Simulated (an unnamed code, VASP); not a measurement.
# CdO2 in VASP and in the unnamed code

```
Cd O
1.0
     3.54441    0.00000    0.00000
    -1.77220    3.06955    0.00000
     0.00000    0.00000    4.22943
Cd O
1 2
Direct
  0.00000 0.00000 0.00000
  0.33333 0.66667 0.24422
  0.66667 0.33333 0.75578
```

Change from the starting cell: volume scaled by 1.06.

Alike in both runs: task single point; functional PBE; k mesh 9 × 9 × 7; occupations fermi-dirac, width 0.05 eV; no spin polarisation.

|  | VASP | unnamed code |
| --- | --- | --- |
| version | VASP 6.6.1 | unnamed code |
| potentials or method | VASP PAW PBE potentials, release 64 (Cd, O) | unnamed-code PAW |
| plane-wave cutoff (eV) | 520 | 420 |
| valence electrons in the cell | 24 | 32 |

The unnamed code gave:

| Quantity | Value |
| --- | --- |
| gap on the k mesh at the Fermi level (eV) | none |
| pressure (GPa) | -8.9 |
| largest component of the traceless stress (GPa) | 1.41 |
| rms of the force components (eV/Å) | 0.168 |

**Question.** Which values does VASP return?

**Answer.** gap on the k mesh at the Fermi level (eV): none; pressure (GPa): -7.9; largest component of the traceless stress (GPa): 0.89; rms of the force components (eV/Å): 0.126.

Atom by atom the forces differ by 0.042 eV/Å (rms over components). A gap of «none» marks a metal or a gap that the smearing closes. The two sets of potentials don't hold the same shells in valence.

Caveats: the pressure holds a Pulay correction of +0.5 GPa for the finite cutoff (unnamed code).

Run times:

- unnamed code: 1.9 s of wall time on 2 threads of an Arm Neoverse V1, started by `dft run input.yaml --threads 2 --pin off --max-ram 5120MiB --backend cpu --events-out ev --progress --plain --runs-dir out`.

Each time is that of a single run on a shared host, so it is rough. A run may also have computed things that aren't shown. The unnamed code was a development build.
